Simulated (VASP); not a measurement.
Input of a VASP 6.6.1 run:

INCAR

```
  ALGO = Normal
  EDIFF = 1E-6
  ENCUT = 520
  GGA = PE
  ISIF = 2
  ISMEAR = 0
  IVDW = 12
  LASPH = T
  LCHARG = T
  LELF = T
  LREAL = F
  LVHAR = T
  LWAVE = F
  NBANDS = 16
  NELM = 100
  PREC = Accurate
  SIGMA = 0.1
```

File KPOINTS:

```
k-points
0
Gamma
  4 4 4
```

Contents of POSCAR:

```
HBr
1.0
    3.0600000000     -2.7200000000      0.0000000000
    3.0600000000      2.7200000000      0.0000000000
    0.0000000000      0.0000000000      5.6140000000
H Br
2 2
Direct
    0.9250000000      0.0750000000      0.8210000000
    0.0750000000      0.9250000000      0.3210000000
    0.7500000000      0.2500000000      0.0000000000
    0.2500000000      0.7500000000      0.5000000000
```

Potentials or basis: VASP PAW PBE potentials, release 64 (H, Br).

The run is started by

```sh
$ cat potpaw_PBE.64/H/POTCAR potpaw_PBE.64/Br/POTCAR > POTCAR
$ mpirun -np 1 vasp_std > vasp.out
```

Q: Estimate the pressure.

A: 2.6 GPa.

Q: Estimate the largest force.

A: 1.713 eV/Å.

Stress tensor (GPa, compression positive):
```
0.09 0.00 0.00
0.00 3.70 0.00
0.00 0.00 4.03
```

Caveat: forces of over 1 eV/Å show positions far from the minimum, so gaps and moduli don't describe the material at rest.

The PBE+D3(BJ) single point behind this (4 atoms in its input) took 32 s of wall time on one MPI rank of Intel Xeon Platinum 8259CL (Skylake/Cascade Lake). The host was shared with other jobs, which can slow a run.
